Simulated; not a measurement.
**Ti: energy along a strain**

Ti, P6_3/mmc, a = 2.900 Å, c = 4.591 Å. The program: PBEsol, PAW, 420 eV, Γ-centred 24×24×14 mesh on 2 atoms, Gaussian smearing 0.15 eV; no spin polarisation. Cell vectors (Å): 2.900 0.000 0.000; -1.450 2.512 0.000; 0.000 0.000 4.591. The cell is strained by x per cent times the pattern (0 1 0 0 0 0) in the order xx yy zz yz xz xy (engineering shears), with fractional coordinates held. y is the free energy over the start, V0 = 16.724 Å³/atom.

```
x (%) y (meV/atom)
-6.00             ?
-4.50         23.27
-3.00         10.16
-1.50          2.52
 0.00          0.00
 1.50          2.24
 3.00          8.85
 4.50         19.41
 5.25         26.04
 6.00         33.50
```

Problem. Fit y = c1 x + c2 x² + c3 x³ to the other rows, get the stiffness along the pattern, and predict the missing energy.

Solution. Least squares on the rows shown. y = −0.041476 x + 1.0538 x² − 0.019319 x³. The clamped-ion stiffness p·C·p = 2 × 10.54 eV × 160.2 / 16.724 Å³ = 202 GPa, which is C22 in these axes; c1 is there for the stress left in the start, which by itself gives a slope of -0.05 meV/atom per %. At x = -6.00 the fit asked for gives 42.36 meV/atom. The run gave 42.13 meV/atom, so the fit is 0.23 meV/atom too high, 0.55 % of the span of the series, against an rms of 0.02 meV/atom on the fitted rows. The row lies outside the fitted range. With a term in x⁴ added, a fit to the same known rows predicts 42.17 meV/atom, so most of the miss is curvature that the known rows already hold.

Cost: 10 runs of about 2.6 core-minutes in all, on Intel Xeon 6975P-C (Granite Rapids) (shared hosts).